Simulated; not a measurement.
Crystal: SnPt.

```
Pt Sn
1.0
     4.10140    0.00000    0.00000
    -2.05070    3.55192    0.00000
     0.00000    0.00000    5.44050
Pt Sn
2 2
Direct
  0.00000 0.00000 0.50000
  0.00000 0.00000 0.00000
  0.66667 0.33333 0.75000
  0.33333 0.66667 0.25000
```

```yaml
Program: an electronic-structure code
Task: single point
Functional: PBEsol
Potentials_or_basis: all-electron LAPW, scalar-relativistic
Cutoff: 283 eV (chosen from the basis error)
Basis_error_allowed: 0.001 eV/atom
k_mesh: 8 × 8 × 5
Occupations: fermi-dirac, width 0.05 eV
Spin: no spin polarisation
```

On this cell: pressure 1.6 GPa; largest force under 0.003 eV/Å; band gap on the k mesh none (metal or under the smearing width).

The same run follows on a disturbed copy (atoms moved at random, drawn with an rms of 0.05 Å):

```
CELL_PARAMETERS angstrom
4.10140 0.00000 0.00000
-2.05070 3.55192 0.00000
0.00000 0.00000 5.44050
ATOMIC_POSITIONS crystal
Pt 0.99602 0.00503 0.50891
Pt 0.00018 0.00034 0.99882
Sn 0.64649 0.32268 0.76166
Sn 0.33197 0.67504 0.25291
```

Problem. What does the disturbed cell give?

Solution. The energy (extrapolated to zero smearing) moves by +13.7 meV/atom; pressure 2.0 GPa; largest force 0.943 eV/Å; band gap on the k mesh none (metal or under the smearing width).

Forces in eV/Å, atoms in the order of the input:
```
Pt  -0.176 -0.130 -0.690
Pt  -0.368 -0.122  0.859
Sn   0.507  0.466 -0.348
Sn   0.037 -0.215  0.179
```

Stress tensor (GPa, compression positive):
```
 3.54  0.90 -0.13
 0.90  0.89 -0.19
-0.13 -0.19  1.53
```

Cost: of two timed runs behind this (PBEsol single point; inputs of 4 atoms), the shorter took 22 s of wall time and the longer 3.5 min, on 2 threads of AMD EPYC 7R13 (Zen 3). Launch command: `dft run input.yaml --threads 2 --pin off --max-ram 8192MiB --backend cpu --events-out ev --progress --plain --runs-dir out`. The hosts were shared, and the program was a development build.
